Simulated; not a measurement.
# ScCuO2: from the start to rest, part 2 of 2

The start is ScCuO2, a database entry, slightly rescaled. Where does it settle when we relax cell and atoms, and what is it like there?

DFT, r2SCAN, with U_eff = 5.45 eV on Cu d, no spin polarisation, plane waves, PAW. Relaxing cell and atoms.

## Step 3: The log goes on

A COD entry behind a cell of this session may itself be a prediction, so a difference from it is no test against experiment.

Output, continued:

```text
SCF iter   1: F=-19826.959648 eV  HF=-19826.959424 eV  |F-HF|=2.24e-4  |Δ(HF+E_count)|=         —  Δρ=3.14e-4  dr2=5.45e-5  dr2_τ=5.37e-4  ethr=7.18e-8  ⟨swp⟩=3.0  Hψ=8577  notcnv=0
preconditioner: auto → Resta (q_TF=auto, 2.640 Å⁻¹)  ε∞=5.1  [insulator: Δε(μ)=3.432 eV  Ē_g=14.543 eV  σ=0.100 eV  W_gap=1.00  n_scr=38 (ndim 8)  ℏωp=29.4 eV  f_vac=0.024  D(μ)=0.00/eV (n_scr^D=0)  ε∞_Penn≈5.1]
SCF iter   2: F=-19826.959677 eV  HF=-19826.959678 eV  |F-HF|=9.07e-7  |Δ(HF+E_count)|=   2.54e-4  Δρ=1.22e-4  dr2=7.93e-6  dr2_τ=1.15e-6  ethr=6.49e-8  ⟨swp⟩=2.0  Hψ=3534  notcnv=0
SCF iter   3: F=-19826.959674 eV  HF=-19826.959680 eV  |F-HF|=5.78e-6  |Δ(HF+E_count)|=   2.36e-6  Δρ=1.16e-4  dr2=7.93e-6  dr2_τ=1.67e-7  ethr=9.44e-9  ⟨swp⟩=2.0  Hψ=3363  notcnv=0
SCF iter   4: F=-19826.959679 eV  HF=-19826.959680 eV  |F-HF|=8.77e-7  |Δ(HF+E_count)|=   5.44e-7  Δρ=4.08e-5  dr2=1.00e-6  dr2_τ=8.35e-8  ethr=9.44e-9  ⟨swp⟩=2.0  Hψ=3458  notcnv=0
SCF iter   5: F=-19826.959680 eV  HF=-19826.959680 eV  |F-HF|=6.56e-9  |Δ(HF+E_count)|=   2.24e-8  Δρ=1.49e-5  dr2=1.67e-7  dr2_τ=5.77e-9  ethr=5.89e-10  ⟨swp⟩=8.9  Hψ=12159  notcnv=0
SCF 4 converged in 5 iterations: F = -19826.959680 eV  dr2 = 1.67e-7
relax step   4: F+E_penalty+E_count = -19826.95967964 eV  Δ(F+E_penalty+E_count) = -1.544e-4 eV  max|allowed force component| = 1.953e-2 eV/Å  Δτ_max = 0.0012 Å  P = -0.083 GPa  Ω = 102.417 Å³  energy of the carried Pulay correction = +3.507e-3 eV  (5 SCF iters, dr2 threshold 4.95e-7 eV, accepted)
Crystal: 8 atoms, lattice volume = 102.353 Å³
iter 1 solved again at ethr=3.07e-8 eV; its pass at ethr=3.10e-3 eV (dr2=2.58e-5 eV) is discarded
SCF iter   1: F=-19826.959760 eV  HF=-19826.959726 eV  |F-HF|=3.44e-5  |Δ(HF+E_count)|=         —  Δρ=2.16e-4  dr2=2.36e-5  dr2_τ=1.80e-4  ethr=3.07e-8  ⟨swp⟩=2.0  Hψ=8328  notcnv=0
preconditioner: auto → Resta (q_TF=auto, 2.640 Å⁻¹)  ε∞=5.1  [insulator: Δε(μ)=3.437 eV  Ē_g=14.545 eV  σ=0.100 eV  W_gap=1.00  n_scr=38 (ndim 8)  ℏωp=29.4 eV  f_vac=0.024  D(μ)=0.00/eV (n_scr^D=0)  ε∞_Penn≈5.1]
SCF iter   2: F=-19826.959771 eV  HF=-19826.959774 eV  |F-HF|=2.83e-6  |Δ(HF+E_count)|=   4.84e-5  Δρ=5.29e-5  dr2=8.45e-7  dr2_τ=3.73e-7  ethr=2.81e-8  ⟨swp⟩=2.0  Hψ=3534  notcnv=0
SCF iter   3: F=-19826.959771 eV  HF=-19826.959774 eV  |F-HF|=2.49e-6  |Δ(HF+E_count)|=   1.66e-7  Δρ=7.48e-5  dr2=3.16e-6  dr2_τ=5.02e-8  ethr=1.68e-10  ⟨swp⟩=9.5  Hψ=15400  notcnv=0
SCF iter   4: F=-19826.959773 eV  HF=-19826.959773 eV  |F-HF|=6.97e-9  |Δ(HF+E_count)|=   4.69e-7  Δρ=1.12e-5  dr2=5.41e-8  dr2_τ=1.36e-8  ethr=1.68e-10  ⟨swp⟩=6.0  Hψ=12624  notcnv=0
SCF 5 converged in 4 iterations: F = -19826.959773 eV  dr2 = 5.41e-8
relax step   5: F+E_penalty+E_count = -19826.95977340 eV  Δ(F+E_penalty+E_count) = -9.376e-5 eV  max|allowed force component| = 1.052e-2 eV/Å  Δτ_max = 0.0009 Å  P = +0.018 GPa  Ω = 102.353 Å³  energy of the carried Pulay correction = +3.551e-3 eV  (4 SCF iters, dr2 threshold 1.41e-7 eV, accepted)
Crystal: 8 atoms, lattice volume = 102.367 Å³
iter 1 solved again at ethr=2.18e-9 eV; its pass at ethr=3.10e-3 eV (dr2=1.83e-6 eV) is discarded
SCF iter   1: F=-19826.959772 eV  HF=-19826.959770 eV  |F-HF|=2.07e-6  |Δ(HF+E_count)|=         —  Δρ=5.80e-5  dr2=1.66e-6  dr2_τ=2.29e-5  ethr=2.18e-9  ⟨swp⟩=2.0  Hψ=8314  notcnv=0
preconditioner: auto → Resta (q_TF=auto, 2.640 Å⁻¹)  ε∞=5.1  [insulator: Δε(μ)=3.436 eV  Ē_g=14.545 eV  σ=0.100 eV  W_gap=1.00  n_scr=38 (ndim 8)  ℏωp=29.4 eV  f_vac=0.024  D(μ)=0.00/eV (n_scr^D=0)  ε∞_Penn≈5.1]
SCF iter   2: F=-19826.959773 eV  HF=-19826.959774 eV  |F-HF|=1.96e-7  |Δ(HF+E_count)|=   3.18e-6  Δρ=1.39e-5  dr2=6.03e-8  dr2_τ=3.10e-8  ethr=1.98e-9  ⟨swp⟩=2.0  Hψ=3534  notcnv=0
SCF iter   3: F=-19826.959773 eV  HF=-19826.959774 eV  |F-HF|=1.23e-7  |Δ(HF+E_count)|=   7.79e-9  Δρ=1.90e-5  dr2=1.83e-7  dr2_τ=3.64e-9  ethr=1.40e-11  ⟨swp⟩=8.2  Hψ=11553  notcnv=0
SCF iter   4: F=-19826.959774 eV  HF=-19826.959774 eV  |F-HF|=1.87e-9  |Δ(HF+E_count)|=   1.78e-8  Δρ=3.11e-6  dr2=4.51e-9  dr2_τ=1.05e-9  ethr=1.40e-11  ⟨swp⟩=5.0  Hψ=11112  notcnv=0
SCF 6 converged in 4 iterations: F = -19826.959774 eV  dr2 = 4.51e-9
relax step   6: F+E_penalty+E_count = -19826.95977356 eV  Δ(F+E_penalty+E_count) = -1.670e-7 eV  max|allowed force component| = 3.040e-5 eV/Å  Δτ_max = 0.0003 Å  P = -0.001 GPa  Ω = 102.367 Å³  energy of the carried Pulay correction = +3.541e-3 eV  (4 SCF iters, dr2 threshold 1.18e-8 eV, accepted)
Initial wavefunctions: pseudopotential atomic-orbital guess (no wavefunctions were taken with the density)
iter 1 solved again at ethr=5.82e-8 eV; its pass at ethr=3.10e-3 eV (dr2=4.89e-5 eV) is discarded
SCF iter   1: F=-19826.956324 eV  HF=-19826.956318 eV  |F-HF|=6.33e-6  |Δ(HF+E_count)|=         —  Δρ=1.65e-4  dr2=3.39e-6  dr2_τ=1.56e-5  ethr=5.82e-8  ⟨swp⟩=3.1  Hψ=11614  notcnv=0
SCF iter   2: F=-19826.956319 eV  HF=-19826.956319 eV  |F-HF|=2.48e-7  |Δ(HF+E_count)|=   7.76e-7  Δρ=1.11e-4  dr2=3.73e-6  dr2_τ=1.06e-6  ethr=4.04e-9  ⟨swp⟩=2.1  Hψ=3442  notcnv=0
SCF iter   3: F=-19826.956319 eV  HF=-19826.956320 eV  |F-HF|=1.59e-6  |Δ(HF+E_count)|=   1.72e-6  Δρ=4.55e-5  dr2=7.36e-7  dr2_τ=1.49e-7  ethr=4.04e-9  ⟨swp⟩=2.0  Hψ=3534  notcnv=0
SCF iter   4: F=-19826.956320 eV  HF=-19826.956320 eV  |F-HF|=5.40e-9  |Δ(HF+E_count)|=   2.82e-7  Δρ=5.59e-6  dr2=2.11e-8  dr2_τ=4.13e-9  ethr=8.76e-10  ⟨swp⟩=2.0  Hψ=3534  notcnv=0
SCF iter   5: F=-19826.956320 eV  HF=-19826.956320 eV  |F-HF|=3.03e-9  |Δ(HF+E_count)|=   1.52e-8  Δρ=4.35e-6  dr2=7.89e-9  dr2_τ=1.08e-9  ethr=2.52e-11  ⟨swp⟩=2.0  Hψ=2920  notcnv=0
SCF iter   6: F=-19826.956320 eV  HF=-19826.956320 eV  |F-HF|=7.35e-10  |Δ(HF+E_count)|=   6.90e-9  Δρ=1.97e-6  dr2=1.69e-9  dr2_τ=2.62e-10  ethr=9.40e-12  ⟨swp⟩=2.0  Hψ=3214  notcnv=0
SCF iter   7: F=-19826.956320 eV  HF=-19826.956320 eV  |F-HF|=0.00e0  |Δ(HF+E_count)|=  2.04e-10  Δρ=2.12e-7  dr2=2.76e-11  dr2_τ=5.23e-12  ethr=1.00e-12  ⟨swp⟩=4.3  Hψ=9235  notcnv=0
SCF 7 converged in 7 iterations: F = -19826.956320 eV  dr2 = 2.76e-11
relax step   7: F+E_penalty+E_count = -19826.95632000 eV  Δ(F+E_penalty+E_count) = +3.454e-3 eV  max|allowed force component| = 7.188e-5 eV/Å  Δτ_max = 0.0000 Å  P = +0.000 GPa  Ω = 102.367 Å³  stress off target by 8.86e-3 GPa  SCF on the basis re-selected at this cell (its energy is not comparable with the rows above)  (7 SCF iters)
basis re-selected at this cell: Δ(F+E_penalty+E_count) = +3.454e-3 eV, ΔP = +0.001 GPa vs the last step (what re-selecting the basis moved, of the pressure what is left beyond the Pulay correction that the steps carried, after the strain that the cell walked since its last selection, with what the two solves' SCF thresholds leave and, on support functions, any second-order correction that the steps lacked; it is no measure of the basis error at this ecutwfc). This SCF's stress stands 8.86e-3 GPa from its target on what of the cell is left free (relax.cell.stress_tol is 5.00e-2 GPa) and its largest allowed force component is 7.19e-5 eV/Å (relax.f_tol is 1.00e-2 eV/Å): within both
SCF converged after 7 iterations
Free energy (F): -19826.956320 eV
Harris-Foulkes:  -19826.956320 eV  (|F-HF|=0.00e0)
Internal energy: -19826.956320 eV  (E = F + TS)
E sigma→0 (E₀):  -19826.956320 eV
Entropy (-TS):   -0.000000 eV (-0.000 meV/atom)
Fermi energy:    10.104872 eV
--- Per-component energies (eV) ---
  E_band       = -1381.540026
  E_kinetic    = 1834.410065
  E_local      = -13244.272479  (includes V_loc(G=0)·N_el)
  E_nonlocal   = 1159.212878
  E_hartree    = 5609.155094
  E_xc         = -662.643417
  E_vxc        = -956.105219  (∫ρ·V_xc dr)
  E_hubbard    = 1.161000  (on-site DFT+U / exact-exchange correction)
  E_vhub       = -50.894796  (the Hubbard potential's part of the band-sum identity)
  E_paw        = -5941.878828  (= ΣΔE_a)
  E_vpaw       = -1405.550228  (= ΣTr[D̂ρ^β])
  E_aug_tail   = 0.004319  (compensation charges beyond the density's cutoff)
  E_vtau       = 63.345188  (kinetic-family band-sum trace: ∫τ·v_τ [+ j·A + Jᵃ·Aᵃ] dr)
  E_ewald      = -8580.897989
  E_core_change = -1.206963  (= ΣΔE_core)
  E_smearing   = -0.000000  (= −TS)
  E_closure    = 0.000000  (closes the sum)
  Σ components = -19826.956320   (vs F -19826.956320, Δ=0.00e0)
--- Forces (eV/Å), atoms counted from 1 ---
  atom   1  Sc     0.00000000    -0.00000000    -0.00000000
  atom   2  Sc     0.00000000     0.00000000     0.00000000
  atom   3  O     -0.00000000     0.00000000    -0.00007188
  atom   4  O     -0.00000000    -0.00000000    -0.00007188
  atom   5  O      0.00000000     0.00000000     0.00007188
  atom   6  O     -0.00000000    -0.00000000     0.00007188
  atom   7  Cu    -0.00000000     0.00000000     0.00000000
  atom   8  Cu     0.00000000    -0.00000000    -0.00000000
  max |Σ_I F_I| component: 1.73e-17 eV/Å
--- Stress (GPa, compression-positive) ---
       -0.003761       0.000000       0.000000
       -0.000000      -0.003761      -0.000000
        0.000000      -0.000000       0.008862
  P = ⅓ Tr σ = 0.0004 GPa (0.004 kbar)
--- Band table (eV; the first three rows and the last of 38) ---
  k-point 0: bands = ["-105.0069", "-105.0068", "-60.9079", "-60.9079", "-60.8557", "-60.8557", "-60.8557", "-60.8557", "-41.5509", "-41.5499", "-19.3803", "-19.3765", "-18.9814", "-18.9814", "-18.9814", "-18.9814", "-10.5847", "-10.3966", "-9.5022", "-9.2661", "2.4438", "3.7662", "4.1275", "4.2724", "4.2724", "4.8284", "4.8284", "5.1703", "5.1703", "5.5559", "5.6148", "5.7023", "5.7023", "5.7034", "5.7034", "5.9585", "6.5604", "6.5604", "6.9472", "6.9472", "7.8952", "7.8952", "11.7144", "12.9640", "12.9640", "12.9750", "12.9750", "13.1643", "13.5066", "13.8262", "15.6674"]
  k-point 1: bands = ["-105.0069", "-105.0069", "-60.9079", "-60.9079", "-60.8557", "-60.8557", "-60.8557", "-60.8557", "-41.5504", "-41.5504", "-19.3784", "-19.3784", "-18.9815", "-18.9815", "-18.9815", "-18.9815", "-10.5002", "-10.5002", "-9.3750", "-9.3750", "2.8543", "2.8543", "4.4490", "4.4490", "4.4490", "4.4490", "5.2514", "5.2514", "5.6052", "5.6052", "5.7023", "5.7023", "5.7023", "5.7023", "5.8149", "5.8149", "5.8149", "5.8149", "7.5725", "7.5725", "7.5725", "7.5725", "12.3766", "12.3766", "12.9698", "12.9698", "12.9698", "12.9698", "13.6631", "13.6631", "16.0737"]
  k-point 2: bands = ["-105.0068", "-105.0068", "-60.9079", "-60.9079", "-60.8560", "-60.8560", "-60.8558", "-60.8558", "-41.5466", "-41.5458", "-19.3678", "-19.3644", "-19.0292", "-19.0289", "-18.9888", "-18.9887", "-10.5147", "-10.3253", "-9.5323", "-9.2992", "2.5119", "3.8393", "3.9041", "4.1616", "4.2957", "4.8711", "4.9923", "5.0643", "5.1460", "5.5830", "5.6730", "5.6856", "5.7287", "5.7337", "5.8368", "5.9764", "6.5809", "6.6740", "6.7832", "6.8786", "7.7607", "7.8425", "11.8257", "12.7609", "12.9564", "13.0631", "13.0778", "13.2302", "13.5484", "13.8207", "15.7468"]
  k-point 37: bands = ["-105.0063", "-105.0063", "-60.9075", "-60.9075", "-60.8589", "-60.8589", "-60.8589", "-60.8589", "-41.4785", "-41.4785", "-19.4181", "-19.4181", "-19.4163", "-19.4163", "-19.1636", "-19.1636", "-9.7207", "-9.7207", "-9.5145", "-9.5145", "3.4851", "3.4851", "4.0429", "4.0429", "4.1502", "4.1502", "4.4440", "4.4440", "5.2159", "5.2159", "5.4596", "5.4596", "5.8877", "5.8877", "5.9959", "5.9959", "6.7905", "6.7905", "7.3833", "7.3833", "8.2789", "8.2789", "12.7022", "12.7022", "13.6568", "13.6568", "13.7221", "13.7221", "14.6683", "14.6683", "15.3168"]
Occupation matrices written to <dir>
--- Relaxed structure (6 steps of the walk, 6 accepted, 1 SCFs on fresh bases) ---
  F+E_penalty+E_count = -19826.95632000 eV   max|allowed force component| = 7.188e-5 eV/Å   (the final SCF, on the basis selected at the relaxed cell)
  cell:  # Å, volume = 102.3671 Å³
    - [3.207408910091386, 2.8206456345205672e-9, 0.0]
    - [-1.603704457488444, 2.777697595053376, 0.0]
    - [0.0, 0.0, 11.490027680289117]
  atoms:
    - { symbol: Sc, position: [2.6020852139652103e-17, 5.2041704279304205e-18, 1.1754915210970148e-20] }
    - { symbol: Sc, position: [2.6020852139652106e-17, 5.204170427930422e-18, 0.5000000000000001] }
    - { symbol: O, position: [0.33333333333333337, 0.6666666666666666, 0.08876298655921508] }
    - { symbol: O, position: [0.6666666666666666, 0.33333333333333337, 0.5887629865592151] }
    - { symbol: O, position: [0.33333333333333337, 0.6666666666666666, 0.41123701344078495] }
    - { symbol: O, position: [0.6666666666666666, 0.33333333333333337, 0.9112370134407851] }
    - { symbol: Cu, position: [0.33333333333333337, 0.6666666666666666, 0.25000000000000006] }
    - { symbol: Cu, position: [0.6666666666666666, 0.33333333333333337, 0.7500000000000001] }
--- Löwdin populations: 8 sites ---
  site symbol       q [e]
     0     Sc      9.7785
     1     Sc      9.7785
     2      O      6.8365
     3      O      6.8365
     4      O      6.8365
     5      O      6.8365
     6     Cu     18.4207
     7     Cu     18.4207
  spilling = 0.003041 (of n_electrons = 84.000000)
--- Bader charges: 8 sites ---
  site symbol  charge [e]  shift [e]
     0     Sc      2.0997     0.0008
     1     Sc      2.0997     0.0008
     2      O     -1.3297     0.0029
     3      O     -1.3297     0.0029
     4      O     -1.3297     0.0029
     5      O     -1.3297     0.0029
     6     Cu      0.5597     0.0050
     7     Cu      0.5597     0.0050
  estimated error of the sums over rays = 3.3e-4 e
```

Wall time 80 s (2 threads of Intel Xeon 6975P-C (Granite Rapids), shared host); peak memory 0.99 GiB.

Step by step:

```tsv
step	energy from step 1 (eV/cell)	largest force component (eV/Å)	pressure (GPa)	volume (Å³)
1	0.0000	0.5172	-6.24	107.59
2	-0.1318	0.1390	-0.38	102.51
3	-0.1335	0.0216	0.17	102.31
4	-0.1336	0.0195	-0.08	102.42
5	-0.1337	0.0105	0.02	102.35
6	-0.1337	0.0000	0.00	102.37
7	-0.1303	0.0001	0.00	102.37
```

Step 1 is the start. Step 7 repeats the geometry before on a plane-wave basis chosen anew for that cell, so the energy can jump there without any move; the table keeps such jumps.

| input's cell | before | after | change |
| --- | --- | --- | --- |
| a (Å) | 3.283 | 3.207 | -2.3 % |
| b (Å) | 3.283 | 3.207 | -2.3 % |
| c (Å) | 11.529 | 11.490 | -0.3 % |
| volume (Å³/atom) | 13.45 | 12.80 | -4.9 % |

The largest move, 0.01 Å, apart from the change of the cell, is shared by several atoms, O6 among them.

## Step 4: States by energy

Counts of states in windows (eV from the Fermi level; tetrahedra), total and projected:

```tsv
from	to	total	Cu d	O p	Sc d
-6.0	-5.5	4.61	1.18	2.81	0.44
-5.5	-5.0	3.71	1.30	2.00	0.28
-5.0	-4.5	6.32	3.23	2.57	0.26
-4.5	-4.0	7.85	4.78	2.64	0.26
-4.0	-3.5	2.39	1.39	0.86	0.06
-3.5	-3.0	4.12	2.21	1.48	0.26
-3.0	-2.5	4.79	1.96	2.45	0.16
-2.5	-2.0	1.61	0.79	0.56	0.04
-2.0	-1.5	1.12	0.67	0.27	0.03
-1.5	-1.0	0.00	0.00	0.00	0.00
-1.0	-0.5	0.00	0.00	0.00	0.00
-0.5	0.0	0.00	0.00	0.00	0.00
0.0	0.5	0.00	0.00	0.00	0.00
0.5	1.0	0.00	0.00	0.00	0.00
1.0	1.5	0.00	0.00	0.00	0.00
1.5	2.0	0.36	0.02	0.03	0.15
2.0	2.5	2.94	0.19	0.30	1.22
```

On the mesh the valence top lies at -1.83 eV and the conduction bottom at 1.61 eV on this scale.

## Step 5: Atomic charges

Gathered by element (positive charge: electrons given up): Löwdin charges also hold the electrons that the projection spills.

```tsv
element	atoms	Bader charge (e)	Bader volume (Å³)	Löwdin charge (e)
Sc	2	+2.10	8.4	+1.22
O	4	-1.33	13.2	-0.84
Cu	2	+0.56	16.4	+0.58
```

The Löwdin projection spills 0.3 % of the electrons and depends on the orbitals chosen; where it disagrees with Bader's partition, neither is an observable.

Eigenvalues of the corrected shells' occupation matrices:

```tsv
atom	shell	spin	eigenvalues
Cu7	d	each	0.89 1.00 1.00 1.00 1.00
Cu8	d	each	0.89 1.00 1.00 1.00 1.00
```

## Step 6: Fields in real space

Maps in the plane spanned by a and b at height 0.500 along c (axes of the input's cell), one cell: a runs left to right (10 points from zero), b bottom to top (10 points), 120° apart. These are the smooth PAW fields, not the true ones near the nuclei.

Valence density. Values in e/Å³, 10 rows by 10 columns:
```
6.59 3.76 0.80 0.21 0.18 0.18 0.21 0.80 3.76 6.59
2.60 0.80 0.24 0.23 0.25 0.23 0.24 0.80 2.60 3.76
0.40 0.21 0.23 0.29 0.29 0.23 0.21 0.40 0.80 0.80
0.16 0.18 0.25 0.29 0.25 0.18 0.16 0.21 0.24 0.21
0.16 0.18 0.23 0.23 0.18 0.16 0.18 0.23 0.23 0.18
0.16 0.21 0.24 0.21 0.16 0.18 0.25 0.29 0.25 0.18
0.40 0.80 0.80 0.40 0.21 0.23 0.29 0.29 0.23 0.21
2.60 3.76 2.60 0.80 0.24 0.23 0.25 0.23 0.24 0.80
6.59 6.59 3.76 0.80 0.21 0.18 0.18 0.21 0.80 3.76
7.21 6.59 2.60 0.40 0.16 0.16 0.16 0.40 2.60 6.59
```

ELF. Ten even steps from '0' (0.03) to '9' (0.75):
```
5950110595
9502520599
1026620155
0156510000
0122101221
0000015651
1551026620
9995025205
5595011059
0591000195
```

Atoms within 0.2 Å of the plane, in fractions of a and b: Sc at (0.00, 0.00).

Scans along the contacts give these minima of the density:

```tsv
contact	length (Å)	minimum at (fraction)	density (e/Å³)	ELF
O3–Cu7	1.853	deep in a PAW sphere	–	–
Sc1–O3	2.114	0.50	0.485	0.15
```

```
fraction  O3–Cu7  Sc1–O3
     0.2    4.69    5.61
     0.3    2.44    2.78
     0.4    1.17   0.925
     0.5   0.794   0.485
     0.6    1.46   0.756
     0.7    5.28    1.76
     0.8    19.5    4.24
```

(Smooth valence density in e/Å³ at fractions of each contact.)

## Step 7: Outcome

This closing draws on all 2 parts.

```
                            quantity                                                                        value
                               moves                                                                            5
                       energy gained                                                                16.7 meV/atom
                        largest move                                                                   0.01 Å (O)
space group (0.01 Å), before / after                                                          P6_3/mmc / P6_3/mmc
                                cell  a = 3.207 Å, b = 3.207 Å, c = 11.490 Å, α = 90.00°, β = 90.00°, γ = 120.00°
                              volume                                                       12.80 Å³/atom (-4.9 %)
                 pressure at the end                                                                     0.00 GPa
                          gap (mesh)                                                            3.44 eV, indirect
                    least direct gap                                                                      3.62 eV
                       Bader charges                                                Sc +2.10, O -1.33, Cu +0.56 e
```

What this shows: The volume shrank by 4.9 %, and the largest move of an atom is 0.01 Å apart from the change of the cell; the energy fell by 16.7 meV per atom. The run held to 24 symmetry operations, so a lower structure without them is not ruled out. The levels show a gap of 3.44 eV, with the least direct gap at 3.62 eV; within 0.7 eV of the edges the states project mainly on Cu d (53 %), O p (31 %) and Cu s (12 %) below and Sc d (38 %) and Cu s (24 %) above. By Bader's partition Sc gives up most (+2.10 e) and O takes most (-1.33 e).
